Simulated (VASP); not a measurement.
Wanted: the native input for a VASP 6.6.1 run.

| Property | Result |
| --- | --- |
| Task | single point |
| Functional | PBE |
| Potentials or basis | VASP PAW PBE potentials, release 64 (As, Ga_d) |
| Cutoff | 520 eV |
| k mesh | 8 × 8 × 4 |
| Occupations | gaussian, width 0.021 eV |
| Spin | no spin polarisation |
| Further INCAR settings | ALGO = Normal; EDIFF = 1e-07; NBANDS = 26 |

The structure of GaAs lies in POSCAR:

```
GaAs
1.0
    3.9935904432      0.0000000000      0.0000000000
   -1.9967952216      3.4585507761      0.0000000000
    0.0000000000      0.0000000000      6.5861091900
As Ga
2 2
Direct
    0.6666666667      0.3333333333      0.8740159000
    0.3333333333      0.6666666667      0.3740159000
    0.6666666667      0.3333333333      0.4999841000
    0.3333333333      0.6666666667      0.9999841000
```

Measurements of this composition are mostly on another form, of space group No. 216.

One way to write it, as run:

INCAR

```
  PREC = Accurate
  ENCUT = 520
  EDIFF = 1E-7
  ISMEAR = 0
  SIGMA = 0.020999999999999998
  LREAL = F
  LASPH = T
  NELM = 80
  ALGO = Normal
  ISIF = 2
  LWAVE = F
  LCHARG = F
  GGA = PE
  NBANDS = 26
```

KPOINTS

```
Automatic mesh
0
Gamma
  8 8 4
```

Potentials or basis: VASP PAW PBE potentials, release 64 (As, Ga_d).

The run is started by

```bash
$ cat potpaw_PBE.64/As/POTCAR potpaw_PBE.64/Ga_d/POTCAR > POTCAR
$ mpirun -np 1 vasp_std > vasp.out
```

It gave:

| Item | Value |
| --- | --- |
| Pressure | 2.9 GPa |
| Largest force | 0.015 eV/Å |
| Band gap on the k mesh | 0.47 eV, direct |

Wall time 2.2 min on 1 thread of AMD EPYC 7571, on a shared host, peak memory 0.2 GiB.
